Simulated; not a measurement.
## Which way does ZrO2 + TiSe2 ⇌ ZrSe2 + TiO2 run?

Plane-wave DFT with scalar-relativistic PAW potentials, cutoff 420 eV, Γ-centred meshes chosen by cell and gap, Gaussian smearing with energies taken to zero width. Every cell was relaxed (cell and atoms) in a run of its own, within the symmetry of its start. Functional: PBE.

Total energies hold large constants for each element; a whole number of eV per atom of each element is taken off below, which cancels in a balanced reaction.

```csv
compound,lowest structure computed,structures tried,V (Å³/atom),gap on mesh (eV),"E (eV per formula unit, common shift removed)"
ZrO2,P2_1/c,12,12.02,3.65,-10.0339
TiSe2,P-3m1,5,24.24,0.00,-3.2015
ZrSe2,P-3m1,7,28.60,0.41,-4.0747
TiO2,I4_1/amd,8,11.66,2.14,-8.7499
```

Question: Work out the reaction energy at 0 K.

Answer: ΔE = E(ZrSe2) + E(TiO2) − E(ZrO2) − E(TiSe2) = 0.411 eV, or 40 kJ per mole of reaction (68 meV/atom). The left side is lower: Zr takes O and Ti takes Se. Pauling's electronegativities (Zr 1.33, Ti 1.54; O 3.44, Se 2.55) would pair Zr with O, the most ionic bond; the result follows that. All four are computed as solids; where they are solids at ordinary conditions entropy changes little. A lower structure that wasn't tried would shift the value, and mixed crystals may lie lower than either side.

Each cell of TiSe2, ZrSe2 holds layers, and where no dispersion correction was added their binding is poorly described.

Cost: 4 timed runs behind this (PBE cell relaxation; inputs of 3 to 12 atoms) took 23 s to 2 min of wall time each, on 1 to 8 threads of various Arm Neoverse and Intel Xeon processors. Launch command of the longest: `dft run input.yaml --threads 1 --pin off --max-ram 2560MiB --backend cpu --events-out ev --progress --plain --runs-dir out`. The hosts were shared, so the times are rough. The program was a development build.
